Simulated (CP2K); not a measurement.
KF (Carobbiite):

```
CELL_PARAMETERS angstrom
3.77857 0.00000 0.00000
1.88928 3.27233 0.00000
1.88928 1.09078 3.08519
ATOMIC_POSITIONS crystal
K 0.00000 0.00000 0.00000
F 0.50000 0.50000 0.50000
```

| Property | Result |
| --- | --- |
| Program | CP2K 2026.2 |
| Task | relaxation of cell and atoms |
| Functional | RPBE |
| Dispersion | D4 |
| Potentials or basis | POTENTIAL_UZH K GTH-PBE-q9, F GTH-PBE-q7; DZVP-MOLOPT-PBE-GTH basis |
| Density cutoff | 10204 eV |
| k mesh | 7 × 7 × 7 |
| Occupations | fermi-dirac, width 0.05 eV |
| Spin | no spin polarisation |

At the start: pressure 3.3 GPa; volume 19.07 Å³/atom.

Q: Where does the relaxation end?

A: Over 8 steps the energy falls by 19.8 meV/atom and the volume is 21.19 Å³/atom (+11.1 %); space group R-3m (No. 166, to 0.05 Å).

Step by step:
```
step  energy change (eV)  largest force (eV/Å)  volume (Å³)
   1              0.0000                0.0000        38.15
   2             -0.0017                0.0000        38.23
   3             -0.0390                0.0000        41.73
   4             -0.0396                0.0000        42.30
   5             -0.0366                0.0000        42.41
   6             -0.0396                0.0000        42.37
   7             -0.0396                0.0000        42.39
   8             -0.0396                0.0000        42.39
```

Final structure:
```yaml
crystal:
  lattice:
    - [3.88438, 0.00000, 0.00000]
    - [1.88925, 3.39451, 0.00000]
    - [1.88925, 1.09074, 3.21478]
  atoms:
    - { symbol: K, position: [0.00000, 0.00000, 0.00000] }
    - { symbol: F, position: [0.50000, 0.50000, 0.50000] }
```

Caveat: the potentials were made for another functional, which shifts forces and pressure; the basis of atomic orbitals isn't converged, which shifts pressures, moduli and gaps; the run breaks the cell's symmetry a little.

Time and hardware: a run of the RPBE+D4 cell relaxation behind this (2 atoms in its input) took 4.5 min of wall time on one thread of Arm Neoverse V1. The command was `OMP_NUM_THREADS=1 cp2k.psmp -i kf_vcrelax.inp -o kf_vcrelax.out`. The host was shared with other jobs, which can slow a run.
